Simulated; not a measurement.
# SrMn2P2 (P-3m1): further runs

One crystal, SrMn2P2, is run at these levels: PBE+U; tasks: single point.

Everything below comes from runs of the program. Logs are shortened: lines on timing, memory, paths and dates and some standing lists are left out, and cuts for length are marked.

## 1. Starting point

Symmetry: P-3m1, No. 164, trigonal system. The conventional cell has a = 3.852 Å, b = 3.852 Å, c = 7.126 Å, α = 90.00°, β = 90.00°, γ = 120.00°. Sr (site symmetry -3m) is surrounded by 6 P at 3.06 Å. Mn (site symmetry 3m) is surrounded by 4 P at 2.27 to 2.32 Å. P (site symmetry 3m) is surrounded by 4 Mn at 2.27 to 2.32 Å.

The cell is a database's computed one.

## 2. Single point, PBE+U, collinear spin, ferromagnetic start

Input file input.yaml:

```yaml
crystal:
  lattice:
    - [3.8517263772, 0.0, 0.0]
    - [-1.9258631886, 3.3356928911, 0.0]
    - [0.0, 0.0, 7.125747]
  atoms:
    - { symbol: Sr, position: [0.0, 0.0, 0.0] }
    - { symbol: Mn, position: [0.3333333333, 0.6666666667, 0.612226], spin: 4.0 }
    - { symbol: Mn, position: [0.6666666667, 0.3333333333, 0.387774], spin: 4.0 }
    - { symbol: P, position: [0.3333333333, 0.6666666667, 0.294059] }
    - { symbol: P, position: [0.6666666667, 0.3333333333, 0.705941] }
hamiltonian:
  xc: pbe
  pseudopotentials: { kind: paw }
  hubbard: { sites: [{ species: Mn, l: d, u_eff: 4.0 }] }
magnetization:
  spin_polarized: true
kpoints:
  mp_grid: { grid: [6, 6, 3] }
scf:
  occupations: { method: fermi_dirac, width: 0.05 }
output:
  forces: true
  stress: true
  eigenvalues: true
  write_density: true
  write_potential: true
  elf: true
  volumetric_format: npy
```

Potentials or basis: built-in PAW.

On the command line:

```bash
$ dft run input.yaml --threads 2 --pin off --max-ram 5632MiB --backend cpu --events-out ev --progress --plain --runs-dir out
```

Output:

```text
Warning: RAYON_NUM_THREADS=2 ignored (pool sized by the plan → 2); use --threads N
Sr: projections on atomic orbitals take those of the free atom [Ar 3d10] 4s2 4p6 5s2, of charge +0.00 (hamiltonian.pseudopotentials.projection_atoms); the dataset's partial waves leave at most 2.8e-6 of an orbital's norm unspanned inside its sphere
Mn: projections on atomic orbitals take those of the free atom [Ne] 3s2 3p6 3d5 4s2, of charge +0.00 (hamiltonian.pseudopotentials.projection_atoms); the dataset's partial waves leave at most 9.0e-7 of an orbital's norm unspanned inside its sphere
P: projections on atomic orbitals take those of the free atom [Ne] 3s2 3p3, of charge +0.00 (hamiltonian.pseudopotentials.projection_atoms); the dataset's partial waves leave at most 1.0e-7 of an orbital's norm unspanned inside its sphere
Engine: dft, x86_64-unknown-linux-gnu
Pseudopotentials: kind: paw
Pseudopotential: Sr, paw, valence charge 10, recommended cutoff 420 eV (normal), Sr.paw
Pseudopotential: Mn, paw, valence charge 15, recommended cutoff 420 eV (normal), Mn.paw
Pseudopotential: P, paw, valence charge 5, recommended cutoff 420 eV (normal), P.paw
Functional definition: PBE
  parameter kappa = 0.804
  parameter beta = 0.06672455060314922
  exchange = pbe_x(kappa = kappa, mu = beta*pi^2/3)
  correlation = pbe_c(beta = beta)
Crystal: 5 atoms, lattice volume = 91.553 Å³
Basis set: ecut = 420 eV, 1811 PW (Γ), exchange–correlation on 54×54×96 points (8 copies of the dense FFT grid, shifted against one another)
Bands: 35, of which v1, the nominal top of the filled ones, is band 25 counted from 1 (24 counted from 0)
Symmetry: 12 space group operations
Space group: P-3m1 (ITA 164), of the structure as read, at distance tolerance 4.5e-5 Å
Magnetic group: BNS 164.85 (UNI 1315), of the structure as read, at distance tolerance 4.5e-5 Å
k-points: 17 of 108
Non-local potential: Sr, projectors of the file, l = 0: 3, l = 1: 2, l = 2: 2
Non-local potential: Mn, projectors of the file, l = 0: 3, l = 1: 2, l = 2: 3, l = 3: 1
Non-local potential: P, projectors of the file, l = 0: 2, l = 1: 2, l = 2: 2
PAW form: soft (Blöchl's): semilocal exchange-correlation on the pseudo side does not see the compensation charge
PAW one-centre angular grid: Sr, 110 points (default); XC on 64 Gauss nodes
PAW one-centre angular grid: Mn, 590 points (default); XC on 64 Gauss nodes
PAW one-centre angular grid: P, 110 points (default); XC on 64 Gauss nodes
Initial density: superposition of atomic densities (chi_scale 0.1, normalization cell, long waves kept (reshape's long-wave potential 0.15 eV rms))
Starting moments: Σ|m| = 8 μB on 2 of 5 sites
Initial wavefunctions: pseudopotential atomic-orbital guess
Functional: x = pbe(κ = 0.804, μ = 0.2195149727645171), c = pbe(β = 0.06672455060314922)
SCF iter   1: F=—  HF=-12851.746577 eV  |F-HF|=—  |Δ(HF+E_count)|=         —  Δρ=3.49e-2 (↑1.99e-2 ↓3.49e-2)  dr2=6.98e0  dr2_m=3.40e-1  M=8.832 μB ∫|m|=9.046 μB  β_m=1.00  ethr=3.10e-3  ⟨swp⟩=9.4  Hψ=6437  notcnv=0  defer=2
preconditioner: auto → Kerker (q_TF=auto, 2.467 Å⁻¹)  [metal: Δε(μ)=0.047 eV  Ē_g=10.489 eV  σ=0.050 eV  W_gap=0.23  n_scr=22 (ndim 8)  ℏωp=22.0 eV  f_vac=0.000  D(μ)=1.40/eV (n_scr^D=2)]
spin=Collinear: Kerker preconditioning applied to the charge; magnetization (m = ρ↑ − ρ↓) channel mixes plain (no charge-response kernel on spin).
SCF iter   2: F=—  HF=-12851.667548 eV  |F-HF|=—  |Δ(HF+E_count)|=   7.90e-2  Δρ=1.55e-2 (↑1.43e-2 ↓1.55e-2)  dr2=4.10e0  dr2_m=9.80e-3  M=8.903 μB ∫|m|=9.236 μB  β_m=1.00  ethr=3.10e-3  ⟨swp⟩=3.1  Hψ=2065  notcnv=0  defer=68
SCF iter   3: F=—  HF=-12851.225403 eV  |F-HF|=—  |Δ(HF+E_count)|=   4.42e-1  Δρ=9.03e-3 (↑9.03e-3 ↓9.02e-3)  dr2=4.04e-1  dr2_m=2.42e-3  M=8.886 μB ∫|m|=9.195 μB  β_m=0.30  ethr=3.10e-3  ⟨swp⟩=4.3  Hψ=2276  notcnv=0  defer=66
SCF iter   4: F=—  HF=-12851.300020 eV  |F-HF|=—  |Δ(HF+E_count)|=   7.46e-2  Δρ=5.67e-3 (↑5.67e-3 ↓3.03e-3)  dr2=8.45e-2  dr2_m=7.65e-3  M=8.892 μB ∫|m|=9.201 μB  β_m=0.30  ethr=8.08e-4  ⟨swp⟩=3.4  Hψ=2348  notcnv=0  defer=72
SCF iter   5: F=—  HF=-12851.364301 eV  |F-HF|=—  |Δ(HF+E_count)|=   6.43e-2  Δρ=3.95e-3 (↑3.37e-3 ↓3.95e-3)  dr2=3.20e-2  dr2_m=5.91e-3  M=8.862 μB ∫|m|=9.172 μB  β_m=0.30  ethr=1.69e-4  ⟨swp⟩=3.0  Hψ=1662  notcnv=0  defer=77
SCF iter   6: F=—  HF=-12851.399936 eV  |F-HF|=—  |Δ(HF+E_count)|=   3.56e-2  Δρ=3.29e-3 (↑3.29e-3 ↓1.36e-3)  dr2=1.06e-2  dr2_m=2.96e-3  M=8.890 μB ∫|m|=9.198 μB  β_m=0.30  ethr=6.41e-5  ⟨swp⟩=2.6  Hψ=2046  notcnv=0  defer=81
SCF iter   7: F=—  HF=-12851.421376 eV  |F-HF|=—  |Δ(HF+E_count)|=   2.14e-2  Δρ=1.68e-3 (↑1.64e-3 ↓1.68e-3)  dr2=1.19e-3  dr2_m=2.04e-3  M=8.873 μB ∫|m|=9.186 μB  β_m=0.30  ethr=2.12e-5  ⟨swp⟩=2.2  Hψ=1715  notcnv=0  defer=81
SCF iter   8: F=—  HF=-12851.434091 eV  |F-HF|=—  |Δ(HF+E_count)|=   1.27e-2  Δρ=1.45e-3 (↑1.35e-3 ↓1.45e-3)  dr2=1.79e-4  dr2_m=1.61e-3  M=8.861 μB ∫|m|=9.180 μB  β_m=0.30  ethr=2.37e-6  ⟨swp⟩=2.0  Hψ=2167  notcnv=0  defer=81
SCF iter   9: F=—  HF=-12851.440628 eV  |F-HF|=—  |Δ(HF+E_count)|=   6.54e-3  Δρ=1.57e-3 (↑7.94e-4 ↓1.57e-3)  dr2=1.33e-3  dr2_m=1.13e-3  M=8.854 μB ∫|m|=9.175 μB  β_m=0.30  ethr=3.59e-7  ⟨swp⟩=2.1  Hψ=1850  notcnv=0  defer=81
SCF iter  10: F=—  HF=-12851.444268 eV  |F-HF|=—  |Δ(HF+E_count)|=   3.64e-3  Δρ=1.19e-3 (↑7.85e-4 ↓1.19e-3)  dr2=2.67e-4  dr2_m=8.08e-4  M=8.851 μB ∫|m|=9.175 μB  β_m=0.30  ethr=3.59e-7  ⟨swp⟩=2.0  Hψ=2064  notcnv=0  defer=81
SCF iter  11: F=—  HF=-12851.446492 eV  |F-HF|=—  |Δ(HF+E_count)|=   2.22e-3  Δρ=1.17e-3 (↑5.25e-4 ↓1.17e-3)  dr2=8.54e-4  dr2_m=5.87e-4  M=8.846 μB ∫|m|=9.172 μB  β_m=0.30  ethr=3.59e-7  ⟨swp⟩=2.5  Hψ=1739  notcnv=0  defer=81
Mixer restart at iter 11: flushing history
spin-set hold released at iteration 11 (site moments contracting): the magnetisation degrees of freedom join the quasi-Newton model from the next iteration; the mixer history was flushed
SCF iter  12: F=—  HF=-12851.447792 eV  |F-HF|=—  |Δ(HF+E_count)|=   1.30e-3  Δρ=9.76e-4 (↑5.27e-4 ↓9.76e-4)  dr2=6.44e-4  dr2_m=4.62e-4  M=8.843 μB ∫|m|=9.170 μB  β_m=0.61  ethr=3.59e-7  ⟨swp⟩=2.0  Hψ=1508  notcnv=0  defer=81
SCF iter  13: F=—  HF=-12851.450016 eV  |F-HF|=—  |Δ(HF+E_count)|=   2.22e-3  Δρ=4.48e-4 (↑8.42e-5 ↓4.48e-4)  dr2=5.83e-4  dr2_m=4.50e-5  M=8.832 μB ∫|m|=9.166 μB  β_m=0.75  ethr=3.59e-7  ⟨swp⟩=2.4  Hψ=2034  notcnv=0  defer=81
SCF iter  14: F=—  HF=-12851.450127 eV  |F-HF|=—  |Δ(HF+E_count)|=   1.11e-4  Δρ=2.74e-4 (↑2.74e-4 ↓1.34e-4)  dr2=1.38e-4  dr2_m=8.07e-6  M=8.829 μB ∫|m|=9.165 μB  β_m=0.78  ethr=3.59e-7  ⟨swp⟩=2.1  Hψ=1936  notcnv=0  defer=81
SCF iter  15: F=—  HF=-12851.450112 eV  |F-HF|=—  |Δ(HF+E_count)|=   1.57e-5  Δρ=4.08e-5 (↑3.31e-5 ↓4.08e-5)  dr2=2.56e-5  dr2_m=1.38e-7  M=8.828 μB ∫|m|=9.165 μB  β_m=0.89  ethr=2.76e-7  ⟨swp⟩=2.2  Hψ=1549  notcnv=0  defer=81
SCF iter  16: F=—  HF=-12851.450108 eV  |F-HF|=—  |Δ(HF+E_count)|=   3.05e-6  Δρ=2.73e-5 (↑2.73e-5 ↓1.25e-5)  dr2=3.03e-6  dr2_m=9.13e-8  M=8.828 μB ∫|m|=9.165 μB  β_m=0.95  ethr=5.11e-8  ⟨swp⟩=2.2  Hψ=1443  notcnv=0  defer=82
iter 17 met the thresholds in force, and the SCF goes on: an eigenvalue changes by 0.92 meV, over its tolerance of 0.50 meV (output.eigenvalues, Limitations)
SCF iter  17: F=-12851.450108 eV  HF=-12851.450108 eV  |F-HF|=3.58e-8  |Δ(HF+E_count)|=   1.85e-7  Δρ=6.47e-6 (↑6.47e-6 ↓3.75e-6)  dr2=9.55e-8  dr2_m=4.83e-9  M=8.828 μB ∫|m|=9.165 μB  β_m=0.97  ethr=2.00e-10  ⟨swp⟩=18.2  Hψ=10442  notcnv=0
iter 18 met the thresholds in force, and the SCF goes on: an eigenvalue changes by 0.62 meV, over its tolerance of 0.50 meV (output.eigenvalues, Limitations)
SCF iter  18: F=-12851.450108 eV  HF=-12851.450108 eV  |F-HF|=1.59e-8  |Δ(HF+E_count)|=   2.11e-8  Δρ=2.97e-6 (↑2.97e-6 ↓2.12e-6)  dr2=2.59e-8  dr2_m=4.03e-10  M=8.828 μB ∫|m|=9.166 μB  β_m=1.00  ethr=1.91e-10  ⟨swp⟩=7.2  Hψ=7250  notcnv=0
Mixer restart at iter 18: flushing history
SCF iter  19: F=-12851.450108 eV  HF=-12851.450108 eV  |F-HF|=3.84e-7  |Δ(HF+E_count)|=   6.37e-8  Δρ=9.43e-6 (↑9.43e-6 ↓7.12e-6)  dr2=3.97e-7  dr2_m=2.34e-9  M=8.828 μB ∫|m|=9.165 μB  β_m=1.00  ethr=5.18e-11  ⟨swp⟩=2.3  Hψ=1980  notcnv=0  κ⁻¹=1.0e0(r=1)
SCF iter  20: F=-12851.450108 eV  HF=-12851.450108 eV  |F-HF|=2.04e-8  |Δ(HF+E_count)|=   6.05e-8  Δρ=9.45e-7 (↑8.07e-7 ↓9.45e-7)  dr2=2.25e-8  dr2_m=1.17e-10  M=8.828 μB ∫|m|=9.166 μB  ethr=5.18e-11  ⟨swp⟩=7.2  Hψ=7183  notcnv=0
SCF 1 converged in 20 iterations: F = -12851.450108 eV  dr2 = 2.25e-8
WARN: an SCF from antiferromagnetic starting moments (0.00, -4.05, 4.05, 0.00, 0.00 Bohr magnetons, atom by atom) was not made, by what the run has read of turns of its moments that order reads lower: the deck asks for what bars it, or types moments that do (magnetization.spin_polarized, in the input reference, names some of the keys), or the run goes by scf.lower_state_search: light, the default, which as a rule tries one only behind a close that has lost an order of both signs, or on which an open d or half-filled 4f shell of a PAW file has lost a moment that was set nearer to Hund's than to what is left; or, under a Hubbard U, one that names an f shell that the input leaves bare beside given moments, or a larger moment for a shell of low spin that is given one. standard, with a start from the atoms, tries one behind each close (in a relaxation, ahead of its steps or at their end). To set out from that order, type those moments (crystal.atoms[].spin; where shells were raised to Hund's moment, beside crystal.symmetry.detect: false) under scf.lower_state_search: light. The bands of the close that named these starting moments, or of the one ahead of a search that led to it (under cold or Methfessel-Paxton smearing those of the Gaussian ahead of it) read a cost of -819.76 meV for the turn to them, carried on from a small turn (-819.76 by the pairs of d shells alone)
SCF converged after 20 iterations
an eigenvalue changed by more than its tolerance at an iteration that met the thresholds in force, so the SCF went on 2 times, its first undamped step at iteration 18: the last check found none over its tolerance
Magnetization: 8.8283 μB (29.4141 up, 20.5859 down)
Absolute magnetization: 9.1681 μB (∫|ρ↑−ρ↓|, with the PAW one-centre terms)
Spin contamination: 0.2674 ħ² per cell (⟨S²⟩ above its minimum at these occupations)
Per-site moments (μB) at R_I (Å): [(0.07745733157072351, 1.2603832548045872), (3.7819531853728665, 0.9352107376214625), (3.781953185372866, 0.9352107376214625), (-0.05061482269204607, 0.9352107376214625), (-0.05061482269204733, 0.9352107376214625)]
Free energy (F): -12851.450108 eV
Harris-Foulkes:  -12851.450108 eV  (|F-HF|=2.04e-8)
Internal energy: -12851.437345 eV  (E = F + TS)
E sigma→0 (E₀):  -12851.443727 eV
Entropy (-TS):   -0.012764 eV (-2.553 meV/atom)
Fermi energy:    11.594660 eV
--- Per-component energies (eV) ---
  E_band       = -635.189466
  E_kinetic    = 1000.875917
  E_local      = -6408.429976  (includes V_loc(G=0)·N_el)
  E_nonlocal   = 768.802242
  E_hartree    = 2630.283479
  E_xc         = -527.569739
  E_vxc        = -579.700871  (∫ρ·V_xc dr)
  E_hubbard    = 2.762565  (on-site DFT+U / exact-exchange correction)
  E_vhub       = -16.466701  (the Hubbard potential's part of the band-sum identity)
  E_paw        = -6440.268151  (= ΣΔE_a)
  E_vpaw       = -660.843962  (= ΣTr[D̂ρ^β])
  E_aug_tail   = -0.000015  (compensation charges beyond the density's cutoff)
  E_ewald      = -3877.893667
  E_smearing   = -0.012764  (= −TS)
  E_closure    = -0.000000  (closes the sum)
  Σ components = -12851.450108   (vs F -12851.450108, Δ=0.00e0)
--- Forces (eV/Å), atoms counted from 1 ---
  atom   1  Sr     0.00000000    -0.00000000     0.00000000
  atom   2  Mn     0.00000000    -0.00000000     1.52219460
  atom   3  Mn     0.00000000     0.00000000    -1.52219460
  atom   4  P     -0.00000000    -0.00000000    -3.17828560
  atom   5  P     -0.00000000     0.00000000     3.17828560
  max |Σ_I F_I| component: 8.88e-16 eV/Å
--- Stress (GPa, compression-positive) ---
       22.510528       0.000000       0.000000
        0.000000      22.510528       0.000000
        0.000000       0.000000      22.735011
  P = ⅓ Tr σ = 22.5854 GPa (225.854 kbar)
--- Band table (eV; the first three rows and the last of 34) ---
  k-point 0 ↑: bands = ["-70.4827", "-70.4603", "-39.3126", "-39.2525", "-39.2409", "-39.2409", "-39.1805", "-39.1805", "-23.6500", "-5.8980", "-5.5633", "-5.5633", "-0.9657", "0.3408", "4.8352", "4.8352", "4.8788", "4.8788", "5.4621", "5.8163", "6.2683", "6.2683", "6.8189", "6.9016", "6.9016", "11.5090", "11.5090", "12.4075", "12.5945", "12.9608", "12.9608", "14.5394", "14.9446", "15.0711", "15.0711"]
  k-point 1 ↑: bands = ["-70.4827", "-70.4603", "-39.3126", "-39.2525", "-39.2409", "-39.2409", "-39.1805", "-39.1805", "-23.6498", "-5.9076", "-5.5633", "-5.5633", "-0.7485", "0.0978", "4.8228", "4.8228", "4.8814", "4.8918", "4.8918", "6.2857", "6.2857", "6.4654", "6.8813", "6.8813", "7.1377", "10.7980", "11.7456", "11.7456", "12.4181", "12.4181", "13.8917", "14.8735", "15.1223", "15.1223", "15.2102"]
  k-point 2 ↑: bands = ["-70.4816", "-70.4619", "-39.3121", "-39.2696", "-39.2430", "-39.2255", "-39.1811", "-39.1789", "-23.6396", "-5.8581", "-5.7045", "-5.5918", "-0.6941", "0.4116", "4.6791", "4.8437", "4.9323", "5.0555", "5.5014", "5.9179", "6.2276", "6.3951", "6.5712", "6.8723", "7.2813", "10.1364", "11.0141", "11.1376", "12.0075", "12.2655", "12.9291", "14.4888", "15.4762", "15.5703", "16.0490"]
  k-point 16 ↓: bands = ["-66.0950", "-66.0950", "-35.0211", "-35.0211", "-34.9720", "-34.9006", "-34.9006", "-34.8791", "-23.5563", "-5.8514", "-5.8514", "-5.6566", "1.0200", "1.0200", "6.9628", "6.9628", "7.1774", "7.8624", "8.7030", "8.7030", "11.3704", "12.2146", "12.2146", "12.3413", "13.0209", "13.5723", "13.5723", "14.4611", "14.4611", "15.7653", "15.8008", "15.8008", "17.1216", "17.5623", "18.0083"]
Occupation matrices written to <dir>
```

Run time: 3.5 s. Hardware: 2 threads of AMD EPYC 9B45 (Zen 5), shared host; peak memory 0.54 GiB.

Results:

```yaml
Free_energy: -12851.4501 eV
Pressure: 22.6 GPa
Largest_force: 3.178 eV/Å
Band_gap_on_the_k_mesh: none (metal or under the smearing width)
Net_moment: 8.83 μB per cell
Absolute_moment: 9.17 μB per cell
Site_moments: Sr +0.08; Mn +3.78; P -0.05 μB
```

Forces on the atoms (eV/Å):
```
Sr   0.000  0.000  0.000
Mn   0.000  0.000  1.522
Mn   0.000  0.000 -1.522
P    0.000  0.000 -3.178
P    0.000  0.000  3.178
```

Eigenvalues of the final occupation matrices:
```csv
site,spin,trace,eigenvalues
site 1,1,4.85,0.96 0.96 0.96 0.98 0.98
site 1,2,0.65,0.06 0.06 0.13 0.19 0.19
site 2,1,4.85,0.96 0.96 0.96 0.98 0.98
site 2,2,0.65,0.06 0.06 0.13 0.19 0.19
```

Caveat: the magnetic or orbital state may not be the lowest; only a ferromagnetic start was run, and an antiferromagnetic order may lie lower in energy; the U is typed as a test and isn't derived for this compound; forces of over 1 eV/Å show positions far from the minimum, so gaps and moduli don't describe the material at rest.

## 3. Single point, PBE+U, collinear spin, antiferromagnetic start

Edit input.yaml of step 2 so:

```diff
@@ -8,3 +8,3 @@
     - { symbol: Mn, position: [0.3333333333, 0.6666666667, 0.612226], spin: 4.0 }
-    - { symbol: Mn, position: [0.6666666667, 0.3333333333, 0.387774], spin: 4.0 }
+    - { symbol: Mn, position: [0.6666666667, 0.3333333333, 0.387774], spin: -4.0 }
     - { symbol: P, position: [0.3333333333, 0.6666666667, 0.294059] }
```

Potentials or basis: built-in PAW.

On the command line:

```bash
$ dft run input.yaml --threads 2 --pin off --max-ram 5632MiB --backend cpu --events-out ev --progress --plain --runs-dir out
```

Run time: 3.9 s. Hardware: 2 threads of AMD EPYC 9B45 (Zen 5), shared host; peak memory 0.51 GiB.

It converged, with:

* Free energy: -12852.2998 eV
* Pressure: 20.4 GPa
* Largest force: 2.559 eV/Å
* Band gap on the k mesh: none (metal or under the smearing width)
* Net moment: 0.00 μB per cell
* Absolute moment: 8.75 μB per cell
* Site moments: Sr -0.00; Mn +3.70, -3.70; P +0.02, -0.02 μB

Forces on the atoms (eV/Å):
```
Sr   0.000  0.000  0.000
Mn   0.000  0.000  0.850
Mn   0.000  0.000 -0.850
P    0.000  0.000 -2.559
P    0.000  0.000  2.559
```

Stress tensor (GPa, compression positive):
```
22.71  0.00  0.00
 0.00 22.71  0.00
 0.00  0.00 15.92
```

Levels at points of the mesh, in eV from the Fermi level:
Spin up:
```
            k point  band 23  band 24  band 25  band 26  band 27  band 28
 (0.00, 0.00, 0.00)    -1.29     0.24     0.24     0.85     1.62     1.62
(0.00, -0.50, 0.00)    -2.54    -2.31    -1.85    -0.18     1.47     1.51
```
Spin down:
```
            k point  band 21  band 22  band 23  band 24  band 25  band 26  band 27  band 28  band 29  band 30
 (0.00, 0.00, 0.00)    -2.42    -2.42    -1.29     0.24     0.24     0.85     1.62     1.62     2.51     3.32
(0.00, -0.50, 0.00)    -3.86    -2.91    -2.54    -2.31    -1.85    -0.18     1.47     1.51     2.13     2.45
```

Eigenvalues of the final occupation matrices:
```
  site  spin  trace               eigenvalues
site 1     1   4.84  0.96 0.96 0.96 0.98 0.98
site 1     2   0.71  0.09 0.09 0.17 0.17 0.19
site 2     1   0.71  0.09 0.09 0.17 0.17 0.19
site 2     2   4.84  0.96 0.96 0.96 0.98 0.98
```

Caveat: the magnetic or orbital state may not be the lowest; the U is typed as a test and isn't derived for this compound; forces of over 1 eV/Å show positions far from the minimum, so gaps and moduli don't describe the material at rest.

## 4. Single point, PBE+U, collinear spin, ferrimagnetic start

Edit input.yaml of step 3 so:

```diff
@@ -8,3 +8,3 @@
     - { symbol: Mn, position: [0.3333333333, 0.6666666667, 0.612226], spin: 4.0 }
-    - { symbol: Mn, position: [0.6666666667, 0.3333333333, 0.387774], spin: -4.0 }
+    - { symbol: Mn, position: [0.6666666667, 0.3333333333, 0.387774], spin: -2.0 }
     - { symbol: P, position: [0.3333333333, 0.6666666667, 0.294059] }
```

On the command line:

```bash
$ dft run input.yaml --threads 2 --pin off --max-ram 5632MiB --backend cpu --events-out ev --progress --plain --runs-dir out
```

Wall time 4.8 s (2 threads of AMD EPYC 9B45 (Zen 5), shared host); peak memory 0.51 GiB.

It converged, with:

- Free energy: -12852.2998 eV
- Pressure: 20.4 GPa
- Largest force: 2.559 eV/Å
- Band gap on the k mesh: none (metal or under the smearing width)
- Net moment: 0.00 μB per cell
- Absolute moment: 8.75 μB per cell
- Site moments: Sr -0.00; Mn +3.70, -3.70; P +0.02, -0.02 μB

Forces in eV/Å, atoms in the order of the input:
```
Sr   0.000  0.000  0.000
Mn   0.000  0.000  0.850
Mn   0.000  0.000 -0.850
P    0.000  0.000 -2.559
P    0.000  0.000  2.559
```

Stress tensor (GPa, compression positive):
```
22.71  0.00  0.00
 0.00 22.71  0.00
 0.00  0.00 15.92
```

Levels at points of the mesh, in eV from the Fermi level:
Spin up:
```csv
k point,band 23,band 24,band 25,band 26,band 27,band 28
"(0.00, 0.00, 0.00)",-1.29,0.24,0.24,0.85,1.62,1.62
"(0.00, -0.50, 0.00)",-2.54,-2.31,-1.85,-0.18,1.47,1.51
```
Spin down:
| k point | band 23 | band 24 | band 25 | band 26 | band 27 | band 28 |
| --- | --- | --- | --- | --- | --- | --- |
| (0.00, 0.00, 0.00) | -1.29 | 0.24 | 0.24 | 0.85 | 1.62 | 1.62 |
| (0.00, -0.50, 0.00) | -2.54 | -2.31 | -1.85 | -0.18 | 1.47 | 1.51 |

Eigenvalues of the final occupation matrices:
```csv
site,spin,trace,eigenvalues
site 1,1,4.84,0.96 0.96 0.96 0.98 0.98
site 1,2,0.71,0.09 0.09 0.17 0.17 0.19
site 2,1,0.71,0.09 0.09 0.17 0.17 0.19
site 2,2,4.84,0.96 0.96 0.96 0.98 0.98
```

Caveat: the magnetic or orbital state may not be the lowest; the U is typed as a test and isn't derived for this compound; forces of over 1 eV/Å show positions far from the minimum, so gaps and moduli don't describe the material at rest.

[end of part 1 of 2]
